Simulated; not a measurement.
**Al-27 fingerprints of the forms of Al2S3O12**

Level of theory: DFT, PBE, plane waves and PAW, scalar-relativistic, 420 eV cutoff. Q(Al-27) = 146.6 mb, I = 5/2. The cells come from the COD and the Materials Project (computed, not necessarily observed phases), with the atoms as given or relaxed (PBE, cell held). Calculated pressures reach 3 GPa in size and forces 0.4 eV/Å in them. Spin–orbit coupling is left out.

Problem. Rank the structures by their largest Al-27 |C_Q|, smallest first.
A. R-3c, 34 atoms in the cell run; Al site: 6 O at 1.89 Å
B. R-3, 34 atoms in the cell run; Al sites: (1) 6 O at 1.88 Å. (2) 6 O at 1.89 Å.

Solution. A (0.421 MHz), B (0.573 MHz).

Time and hardware: of two timed runs behind this, the shorter took 86 s of wall time and the longer 2.7 min, on one thread of Arm Neoverse V1 or Intel Xeon Platinum 8259CL (Skylake/Cascade Lake). Shared hosts; development build.
